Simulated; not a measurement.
# AgBr: Wannier functions and tight-binding models, part 2 of 3

Where do the localised orbitals of AgBr sit, how far are they spread, and how do the settings change that? Plan: PBE, anion s p, 6×6×6; PBE, anion s p, 4×4×4; PBE, anion s p, 8×8×8; PBE, anion p, 6×6×6; PBE, metal d and anion p, 6×6×6; PBE, metal d, 6×6×6; r2SCAN, anion s p, 6×6×6; r2SCAN, metal d and anion p, 6×6×6; HSE06, anion s p, 6×6×6; HSE06, metal d and anion p, 6×6×6 (level, trial orbitals, Wannier mesh).

Plane waves, PAW. The steps go on from the part before.

### Step 5. PBE, anion p, 6×6×6

The COD entry's cell or inner coordinates are ideal or old and differ from later refinements, so a difference from it is no clean test against experiment.

File input.yaml:

```yaml
crystal:
  lattice:
    - [0.0, 2.8927622861, 2.8927622861]
    - [2.8927622861, 0.0, 2.8927622861]
    - [2.8927622861, 2.8927622861, 0.0]
  atoms:
    - { symbol: Ag, position: [0.0, 0.0, 0.0] }
    - { symbol: Br, position: [0.5, 0.5, 0.5] }
kpoints:
  mp_grid: { grid: [6, 6, 6] }
  band_path:
    path:
      - [[0.0, 0.0, 0.0], [0.5, 1.40913674306e-34, 0.5], [0.625, 0.25, 0.625]]
      - [[0.375, 0.375, 0.75], [0.0, 0.0, 0.0], [0.5, 0.5, 0.5], [0.5, 0.25, 0.75], [0.5, 1.40913674306e-34, 0.5]]
    npoints: 10
hamiltonian:
  xc: pbe
scf:
  occupations: { method: fixed }
  n_extra_bands: 6
output:
  forces: false
  stress: false
  eigenvalues: true
  wannier:
    kmesh: [6, 6, 6]
    projections: [{ species: Br, l: p, shell: 4 }]
    minimise: true
    write_hr: true
    conv_tol: 1.0e-08
    max_iter: 3000
```

Launch:

```
dft run input.yaml --threads 4 --pin off --max-ram 3686MiB --backend cpu --events-out ev --progress --plain --runs-dir out
```

The program printed:

```text
Warning: RAYON_NUM_THREADS=4 ignored (pool sized by the plan → 4); use --threads N
scf.n_extra_bands = 6 over 13 filled bands (N_el = 26.0): the run solves 19 bands
Engine: dft, aarch64-unknown-linux-gnu
Pseudopotentials: kind: paw
Pseudopotential: Ag, paw, valence charge 19, recommended cutoff 420 eV (normal), Ag.paw
Pseudopotential: Br, paw, valence charge 7, recommended cutoff 420 eV (normal), Br.paw
Functional definition: PBE
  parameter kappa = 0.804
  parameter beta = 0.06672455060314922
  exchange = pbe_x(kappa = kappa, mu = beta*pi^2/3)
  correlation = pbe_c(beta = beta)
Crystal: 2 atoms, lattice volume = 48.414 Å³
Basis set: ecut = 420 eV, 941 PW (Γ)
Bands: 19, of which v1, the nominal top of the filled ones, is band 13 counted from 1 (12 counted from 0)
Symmetry: 48 space group operations
Space group: Fm-3m (ITA 225), of the structure as read, at distance tolerance 3.6e-5 Å
k-points: 16 of 216
Non-local potential: Ag, projectors of the file, l = 0: 3, l = 1: 2, l = 2: 2, l = 3: 1
Non-local potential: Br, projectors of the file, l = 0: 2, l = 1: 2, l = 2: 2
PAW form: soft (Blöchl's): semilocal exchange-correlation on the pseudo side does not see the compensation charge
PAW one-centre angular grid: Ag, 590 points (default); XC on 64 Gauss nodes
PAW one-centre angular grid: Br, 110 points (default); XC on 64 Gauss nodes
Initial density: superposition of atomic densities (neutral atoms: chi_scale 0, normalization atom), corrected by the library's trained network
Initial wavefunctions: pseudopotential atomic-orbital guess
Functional: x = pbe(κ = 0.804, μ = 0.2195149727645171), c = pbe(β = 0.06672455060314922)
SCF iter   1: F=—  HF=-10374.358249 eV  |F-HF|=—  |Δ(HF+E_count)|=         —  Δρ=3.19e-4  dr2=2.64e-5  ethr=1.77e-3  ⟨swp⟩=5.0  Hψ=1225  notcnv=0  defer=60
preconditioner: auto → none  [insulator: Δε(μ)=0.676 eV  Ē_g=12.368 eV  n_scr=14 (ndim 8)  ℏωp=22.6 eV  f_vac=0.025  ε∞_Penn≈4.4]
SCF iter   2: F=—  HF=-10374.359987 eV  |F-HF|=—  |Δ(HF+E_count)|=   1.74e-3  Δρ=2.35e-4  dr2=1.39e-5  ethr=1.02e-7  ⟨swp⟩=4.5  Hψ=934  notcnv=0  defer=64
SCF iter   3: F=—  HF=-10374.360009 eV  |F-HF|=—  |Δ(HF+E_count)|=   2.12e-5  Δρ=1.12e-4  dr2=4.32e-6  ethr=5.35e-8  ⟨swp⟩=2.0  Hψ=485  notcnv=0  defer=62
SCF iter   4: F=—  HF=-10374.360013 eV  |F-HF|=—  |Δ(HF+E_count)|=   4.56e-6  Δρ=3.29e-5  dr2=2.37e-7  ethr=1.66e-8  ⟨swp⟩=2.0  Hψ=403  notcnv=0  defer=62
iter 5 did not close the SCF: its close was put off for the readings that it lacked (scf_convergence_deferred on its scf_iter line)
SCF iter   5: F=-10374.360014 eV  HF=-10374.360014 eV  |F-HF|=8.83e-9  |Δ(HF+E_count)|=   8.89e-7  Δρ=8.97e-6  dr2=3.30e-8  ethr=9.13e-10  ⟨swp⟩=2.0  Hψ=474  notcnv=0  defer=62
SCF iter   6: F=-10374.360014 eV  HF=-10374.360014 eV  |F-HF|=7.84e-10  |Δ(HF+E_count)|=   4.89e-9  Δρ=2.66e-6  dr2=2.89e-9  ethr=1.27e-10  ⟨swp⟩=7.2  Hψ=1388  notcnv=0
SCF 1 converged in 6 iterations: F = -10374.360014 eV  dr2 = 2.89e-9
NSCF: frozen V_eff on 62 k-points
NSCF: frozen V_eff on 19 k-points
the Wannier pass solved 19 of the 216 points of its mesh, and has the states at the others by symmetry: states obtained by the crystal's operations at points that were solved too leave a residual of 3.67e-13 eV (read by the count's bands and the next), within 4.17e-6 eV
SCF converged after 6 iterations
Free energy (F): -10374.360014 eV
Harris-Foulkes:  -10374.360014 eV  (|F-HF|=7.84e-10)
Internal energy: -10374.360014 eV  (E = F + TS)
E sigma→0 (E₀):  -10374.360014 eV
Fermi energy:    7.816324 eV
--- Per-component energies (eV) ---
  E_band       = -369.335274
  E_kinetic    = 661.288278
  E_local      = -3359.670854  (includes V_loc(G=0)·N_el)
  E_nonlocal   = 153.907387
  E_hartree    = 1469.580905
  E_xc         = -447.306733
  E_vxc        = -335.730826  (∫ρ·V_xc dr)
  E_paw        = -6152.112929  (= ΣΔE_a)
  E_vpaw       = -428.295141  (= ΣTr[D̂ρ^β])
  E_aug_tail   = 0.000312  (compensation charges beyond the density's cutoff)
  E_ewald      = -2700.046378
  E_smearing   = -0.000000  (= −TS)
  E_closure    = 0.000000  (closes the sum)
  Σ components = -10374.360014   (vs F -10374.360014, Δ=0.00e0)
--- Band table (eV; the first three rows and the last of 16) ---
  k-point 0: bands = ["-82.2006", "-45.7312", "-45.7312", "-45.7312", "-7.1157", "5.1159", "5.1159", "5.1165", "5.1165", "5.1165", "5.9663", "5.9663", "5.9663", "8.4940", "17.7457", "17.7457", "17.7457", "19.0032", "19.5101"]
  k-point 1: bands = ["-82.2006", "-45.7316", "-45.7313", "-45.7313", "-7.0176", "4.4824", "4.5569", "4.5569", "5.1860", "5.1860", "5.5686", "6.6386", "6.6386", "9.7803", "15.8793", "16.9573", "16.9573", "18.7582", "18.7582"]
  k-point 2: bands = ["-82.2006", "-45.7323", "-45.7314", "-45.7314", "-6.8085", "3.2438", "3.9916", "3.9916", "5.3303", "5.3303", "5.6474", "7.4610", "7.4610", "11.3149", "14.4225", "15.3027", "15.3027", "19.1050", "19.8446"]
  k-point 15: bands = ["-82.2005", "-45.7324", "-45.7320", "-45.7318", "-6.6458", "3.8410", "3.9539", "4.2840", "5.5039", "5.5049", "5.5228", "5.5853", "6.2482", "10.8336", "15.1049", "15.9763", "16.0456", "19.6945", "21.4327"]
Wannier search: line search 1 of at most 3000: gauge-dependent spread (as the search counts it) 0.3452048 Å², largest recent change 1.3e-2 Å² and fall left 5.8e-6 Å² against conv_tol 1.0e-8 Å², 0 stops escaped
```

Wall time 1.2 s (4 threads of Arm Neoverse V1, shared host); peak memory 0.31 GiB.

wannier.win, as written (k points left out):

```
! dft wannier90 interface
! projections by site (counted from 0) and shell: 1 4P
! states of the run's bands (counted from 1): combinations of 6-13
! their least projectability: 0.8170
num_bands = 3
num_wann  = 3
num_iter  = 2000
conv_tol = 1e-8
conv_window = 5
guiding_centres = true
write_hr = true

begin unit_cell_cart
Ang
  0.0  2.8927622861  2.8927622861
  2.8927622861  0.0  2.8927622861
  2.8927622861  2.8927622861  0.0
end unit_cell_cart

begin atoms_frac
Ag  0.0  0.0  0.0
Br  0.5  0.5  0.5
end atoms_frac

mp_grid = 6 6 6
```

wannier.win names the bands that the functions span: combinations of 6-13 (counted from 1; 13 are filled). Combinations are drawn from entangled bands, so such a model needn't follow any one band.

The head of wannier.spreads.toml:

```toml
omega_i_ang2 = 11.489815758502946
omega_d_ang2 = 0.000000000000000000004206554228696201
omega_od_ang2 = 0.2985030257345763
omega_total_ang2 = 11.788318784237521
least_projectability = 0.8170176631863159
b_vectors_match_mmn = true
n_iter = 29
converged = true
rejected_fitted_steps = 0
```

The functions (centres in Å, on-site energies from the top of the filled bands):

| n | x | y | z | spread (Å²) | on-site (eV) | nearest atoms | distance (Å) |
| --- | --- | --- | --- | --- | --- | --- | --- |
| 1 | 2.893 | 2.893 | 2.893 | 3.929 | -2.678 | Br2 | 0.00 |
| 2 | 2.893 | 2.893 | 2.893 | 3.929 | -2.678 | Br2 | 0.00 |
| 3 | 2.893 | 2.893 | 2.893 | 3.929 | -2.678 | Br2 | 0.00 |

The largest hoppings ⟨m, 0|H|n, R⟩, one of each Hermitian pair (signs follow the phases of the functions):

| m | n | R | distance (Å) | t (eV) |
| --- | --- | --- | --- | --- |
| 3 | 3 | 1 -1 0 | 4.09 | 0.547 |
| 2 | 2 | 1 0 -1 | 4.09 | 0.547 |
| 1 | 1 | 1 0 0 | 4.09 | 0.547 |
| 3 | 2 | 0 1 -1 | 4.09 | 0.348 |
| 2 | 3 | 0 1 -1 | 4.09 | 0.348 |
| 1 | 3 | 0 1 0 | 4.09 | -0.348 |
| 3 | 1 | 0 1 0 | 4.09 | -0.348 |
| 2 | 1 | 0 0 1 | 4.09 | 0.348 |

Interpolated bands at the corners of the path, eV from the top of the filled bands:

| point | e1 | e2 | e3 |
| --- | --- | --- | --- |
| Γ | -1.85 | -1.85 | -1.85 |
| X | -4.11 | -2.72 | -2.72 |
| U | -4.02 | -4.01 | -1.73 |
| K | -4.02 | -4.01 | -1.73 |
| Γ | -1.85 | -1.85 | -1.85 |
| L | -5.00 | -0.31 | -0.31 |
| W | -3.68 | -3.68 | -3.24 |
| X | -4.11 | -2.72 | -2.72 |

Along the path each interpolated band stays within 0.50, 0.60, 0.63 eV of the nearest computed level, from the lowest band up.

### Step 6. PBE, metal d and anion p, 6×6×6

Edit input.yaml of step 5 so:

```diff
@@ -26,3 +26,3 @@
     kmesh: [6, 6, 6]
-    projections: [{ species: Br, l: p, shell: 4 }]
+    projections: [{ species: Ag, l: d, shell: 4 }, { species: Br, l: p, shell: 4 }]
     minimise: true
```

Launch:

```
dft run input.yaml --threads 4 --pin off --max-ram 3686MiB --backend cpu --events-out ev --progress --plain --runs-dir out
```

The program printed:

```text
Warning: RAYON_NUM_THREADS=4 ignored (pool sized by the plan → 4); use --threads N
scf.n_extra_bands = 6 over 13 filled bands (N_el = 26.0): the run solves 19 bands
[... 9 set-up lines as earlier in the session ...]
Crystal: 2 atoms, lattice volume = 48.414 Å³
Basis set: ecut = 420 eV, 941 PW (Γ)
Bands: 19, of which v1, the nominal top of the filled ones, is band 13 counted from 1 (12 counted from 0)
[... 2 set-up lines as earlier in the session ...]
k-points: 16 of 216
[... 8 set-up lines as earlier in the session ...]
SCF iter   1: F=—  HF=-10374.358249 eV  |F-HF|=—  |Δ(HF+E_count)|=         —  Δρ=3.19e-4  dr2=2.64e-5  ethr=1.77e-3  ⟨swp⟩=5.0  Hψ=1225  notcnv=0  defer=60
preconditioner: auto → none  [insulator: Δε(μ)=0.676 eV  Ē_g=12.368 eV  n_scr=14 (ndim 8)  ℏωp=22.6 eV  f_vac=0.025  ε∞_Penn≈4.4]
SCF iter   2: F=—  HF=-10374.359987 eV  |F-HF|=—  |Δ(HF+E_count)|=   1.74e-3  Δρ=2.35e-4  dr2=1.39e-5  ethr=1.02e-7  ⟨swp⟩=4.5  Hψ=934  notcnv=0  defer=64
SCF iter   3: F=—  HF=-10374.360009 eV  |F-HF|=—  |Δ(HF+E_count)|=   2.12e-5  Δρ=1.12e-4  dr2=4.32e-6  ethr=5.35e-8  ⟨swp⟩=2.0  Hψ=485  notcnv=0  defer=62
SCF iter   4: F=—  HF=-10374.360013 eV  |F-HF|=—  |Δ(HF+E_count)|=   4.56e-6  Δρ=3.29e-5  dr2=2.37e-7  ethr=1.66e-8  ⟨swp⟩=2.0  Hψ=403  notcnv=0  defer=62
iter 5 did not close the SCF: its close was put off for the readings that it lacked (scf_convergence_deferred on its scf_iter line)
SCF iter   5: F=-10374.360014 eV  HF=-10374.360014 eV  |F-HF|=8.83e-9  |Δ(HF+E_count)|=   8.89e-7  Δρ=8.97e-6  dr2=3.30e-8  ethr=9.13e-10  ⟨swp⟩=2.0  Hψ=474  notcnv=0  defer=62
SCF iter   6: F=-10374.360014 eV  HF=-10374.360014 eV  |F-HF|=7.84e-10  |Δ(HF+E_count)|=   4.89e-9  Δρ=2.66e-6  dr2=2.89e-9  ethr=1.27e-10  ⟨swp⟩=7.2  Hψ=1388  notcnv=0
SCF 1 converged in 6 iterations: F = -10374.360014 eV  dr2 = 2.89e-9
NSCF: frozen V_eff on 62 k-points
NSCF: frozen V_eff on 19 k-points
the Wannier pass solved 19 of the 216 points of its mesh, and has the states at the others by symmetry: states obtained by the crystal's operations at points that were solved too leave a residual of 3.67e-13 eV (read by the count's bands and the next), within 4.17e-6 eV
SCF converged after 6 iterations
Free energy (F): -10374.360014 eV
Harris-Foulkes:  -10374.360014 eV  (|F-HF|=7.84e-10)
Internal energy: -10374.360014 eV  (E = F + TS)
E sigma→0 (E₀):  -10374.360014 eV
Fermi energy:    7.816324 eV
--- Per-component energies (eV) ---
  E_band       = -369.335274
  E_kinetic    = 661.288278
  E_local      = -3359.670854  (includes V_loc(G=0)·N_el)
  E_nonlocal   = 153.907387
  E_hartree    = 1469.580905
  E_xc         = -447.306733
  E_vxc        = -335.730826  (∫ρ·V_xc dr)
  E_paw        = -6152.112929  (= ΣΔE_a)
  E_vpaw       = -428.295141  (= ΣTr[D̂ρ^β])
  E_aug_tail   = 0.000312  (compensation charges beyond the density's cutoff)
  E_ewald      = -2700.046378
  E_smearing   = -0.000000  (= −TS)
  E_closure    = 0.000000  (closes the sum)
  Σ components = -10374.360014   (vs F -10374.360014, Δ=0.00e0)
--- Band table (eV; the first three rows and the last of 16) ---
  k-point 0: bands = ["-82.2006", "-45.7312", "-45.7312", "-45.7312", "-7.1157", "5.1159", "5.1159", "5.1165", "5.1165", "5.1165", "5.9663", "5.9663", "5.9663", "8.4940", "17.7457", "17.7457", "17.7457", "19.0032", "19.5101"]
  k-point 1: bands = ["-82.2006", "-45.7316", "-45.7313", "-45.7313", "-7.0176", "4.4824", "4.5569", "4.5569", "5.1860", "5.1860", "5.5686", "6.6386", "6.6386", "9.7803", "15.8793", "16.9573", "16.9573", "18.7582", "18.7582"]
  k-point 2: bands = ["-82.2006", "-45.7323", "-45.7314", "-45.7314", "-6.8085", "3.2438", "3.9916", "3.9916", "5.3303", "5.3303", "5.6474", "7.4610", "7.4610", "11.3149", "14.4225", "15.3027", "15.3027", "19.1050", "19.8446"]
  k-point 15: bands = ["-82.2005", "-45.7324", "-45.7320", "-45.7318", "-6.6458", "3.8410", "3.9539", "4.2840", "5.5039", "5.5049", "5.5228", "5.5853", "6.2482", "10.8336", "15.1049", "15.9763", "16.0456", "19.6945", "21.4327"]
Wannier search: line search 1 of at most 3000: gauge-dependent spread (as the search counts it) 0.3049887 Å², largest recent change 7.9e-3 Å² and fall left 2.6e-6 Å² against conv_tol 1.0e-8 Å², 0 stops escaped
```

Wall time 1.5 s (4 threads of Arm Neoverse V1, shared host); peak memory 0.31 GiB.

wannier.win, as written (k points left out):

```
! dft wannier90 interface
! projections by site (counted from 0) and shell: 0 4D, 1 4P
! states of the run's bands (counted from 1): 6-13
! their least projectability: 0.8471
num_bands = 8
num_wann  = 8
num_iter  = 2000
conv_tol = 1e-8
conv_window = 5
guiding_centres = true
write_hr = true

begin unit_cell_cart
Ang
  0.0  2.8927622861  2.8927622861
  2.8927622861  0.0  2.8927622861
  2.8927622861  2.8927622861  0.0
end unit_cell_cart

begin atoms_frac
Ag  0.0  0.0  0.0
Br  0.5  0.5  0.5
end atoms_frac

mp_grid = 6 6 6
```

wannier.win names the bands that the functions span: 6-13 (counted from 1; 13 are filled).

The head of wannier.spreads.toml:

```toml
omega_i_ang2 = 9.521628953496219
omega_d_ang2 = 0.00000000000000001281162200144216
omega_od_ang2 = 0.27212988886538
omega_total_ang2 = 9.793758842361598
least_projectability = 0.8471442713952866
b_vectors_match_mmn = true
n_iter = 56
converged = true
rejected_fitted_steps = 0
```

The functions (centres in Å, on-site energies from the top of the filled bands):

| n | x | y | z | spread (Å²) | on-site (eV) | nearest atoms | distance (Å) |
| --- | --- | --- | --- | --- | --- | --- | --- |
| 1 | 0.000 | 0.000 | 0.000 | 0.748 | -2.506 | Ag1 | 0.00 |
| 2 | 0.000 | 0.000 | 0.000 | 0.794 | -2.460 | Ag1 | 0.00 |
| 3 | 0.000 | 0.000 | 0.000 | 0.785 | -2.469 | Ag1 | 0.00 |
| 4 | 0.000 | 0.000 | 0.000 | 0.794 | -2.460 | Ag1 | 0.00 |
| 5 | 0.000 | 0.000 | 0.000 | 0.785 | -2.469 | Ag1 | 0.00 |
| 6 | 2.893 | 2.893 | 2.893 | 1.963 | -2.899 | Br2 | 0.00 |
| 7 | 2.893 | 2.893 | 2.893 | 1.963 | -2.899 | Br2 | 0.00 |
| 8 | 2.893 | 2.893 | 2.893 | 1.963 | -2.899 | Br2 | 0.00 |

The largest hoppings ⟨m, 0|H|n, R⟩, one of each Hermitian pair (signs follow the phases of the functions):

| m | n | R | distance (Å) | t (eV) |
| --- | --- | --- | --- | --- |
| 7 | 4 | 0 0 1 | 2.89 | 0.391 |
| 7 | 4 | 1 1 0 | 2.89 | -0.391 |
| 8 | 2 | 0 1 0 | 2.89 | -0.386 |
| 8 | 2 | 1 0 1 | 2.89 | 0.386 |
| 8 | 5 | 1 0 0 | 2.89 | 0.380 |
| 8 | 5 | 0 1 1 | 2.89 | -0.380 |
| 7 | 3 | 1 0 0 | 2.89 | 0.380 |
| 7 | 3 | 0 1 1 | 2.89 | -0.380 |
| 7 | 7 | 0 1 0 | 4.09 | 0.353 |
| 8 | 8 | 1 -1 0 | 4.09 | 0.353 |
| 6 | 6 | 0 1 -1 | 4.09 | 0.352 |
| 6 | 5 | 1 1 0 | 2.89 | -0.337 |
| 6 | 5 | 0 0 1 | 2.89 | 0.337 |
| 6 | 2 | 1 0 1 | 2.89 | -0.323 |

Interpolated bands at the corners of the path, eV from the top of the filled bands:

| point | e1 | e2 | e3 | e4 | e5 | e6 | e7 | e8 |
| --- | --- | --- | --- | --- | --- | --- | --- | --- |
| Γ | -2.70 | -2.70 | -2.70 | -2.70 | -2.70 | -1.85 | -1.85 | -1.85 |
| X | -4.11 | -2.96 | -2.72 | -2.72 | -2.55 | -2.31 | -2.31 | -2.23 |
| U | -4.05 | -3.97 | -3.66 | -2.56 | -2.36 | -2.15 | -1.95 | -1.16 |
| K | -4.05 | -3.97 | -3.66 | -2.56 | -2.36 | -2.15 | -1.95 | -1.16 |
| Γ | -2.70 | -2.70 | -2.70 | -2.70 | -2.70 | -1.85 | -1.85 | -1.85 |
| L | -5.08 | -4.03 | -4.03 | -2.41 | -2.41 | -2.08 | 0.00 | 0.00 |
| W | -4.05 | -3.80 | -3.80 | -2.31 | -2.31 | -2.21 | -2.21 | -1.48 |
| X | -4.11 | -2.96 | -2.72 | -2.72 | -2.55 | -2.31 | -2.31 | -2.23 |

Along the path each interpolated band stays within 0.01, 0.01, 0.01, 0.00, 0.01, 0.03, 0.01, 0.03 eV of the nearest computed level, from the lowest band up.

(Part 2 of 3 ends here.)
